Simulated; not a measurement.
CrAgO2 (R-3m), DFT, LDA, all-electron LAPW, scalar-relativistic.

Command: `dft run input.yaml --threads 2 --pin off --max-ram 6144MiB --backend cpu --events-out ev --progress --plain --runs-dir out`

```yaml
crystal:
  lattice:
    - [1.5312726905, 0.8840807001, 5.8615]
    - [-1.5312726905, 0.8840807001, 5.8615]
    - [0.0, -1.7681614001, 5.8615]
  atoms:
    - { symbol: Cr, position: [0.5, 0.5, 0.5], spin: 2.4 }
    - { symbol: Ag, position: [0.0, 0.0, 0.0] }
    - { symbol: O, position: [0.1119, 0.1119, 0.1119] }
    - { symbol: O, position: [0.8881, 0.8881, 0.8881] }
magnetization:
  spin_polarized: true
kpoints:
  mp_grid: { grid: [10, 10, 10] }
scf:
  occupations: { method: fermi_dirac, width: 0.025 }
  lower_state_search: "off"
hamiltonian:
  xc: lda
  pseudopotentials: { kind: all_electron, lapw: { basis_error: 0.001 } }
output:
  forces: true
  stress: true
  eigenvalues: true
  eigenstates:
    nscf_kmesh: { grid: [10, 10, 10] }
    top_band: c45
    magnetocrystalline_anisotropy: {}
```

Q: How does this run end?

A: The input was rejected before any iteration. The one-run force-theorem output is served on PAW, not on LAPW.
```
Error: hamiltonian.pseudopotentials.kind: all_electron, on LAPW, beside a feature not built for it (output.eigenstates.paw_projections: true / output.eigenstates.exchange_field: true / output.eigenstates.exchange_couplings / output.eigenstates.magnetocrystalline_anisotropy; output.eigenstates.magnetocrystalline_anisotropy) — this kind: all_electron run is on LAPW (the input types lapw, or this build lists no dataset of some species for it), which doesn't serve the settings named, or a reason given rules them out; change or remove each, or, where each species has a listed dataset, leave lapw and dirac_shells out and run without spin–orbit coupling, or set another kind (and leave the keys of all_electron out)
```

Time and hardware: the run behind this (4 atoms in its input) lasted 0.46 s of wall time on 2 threads of Intel Xeon Platinum 8259CL (Skylake/Cascade Lake), with a peak memory of 0.086 GiB. The host was shared, and the program was a development build.
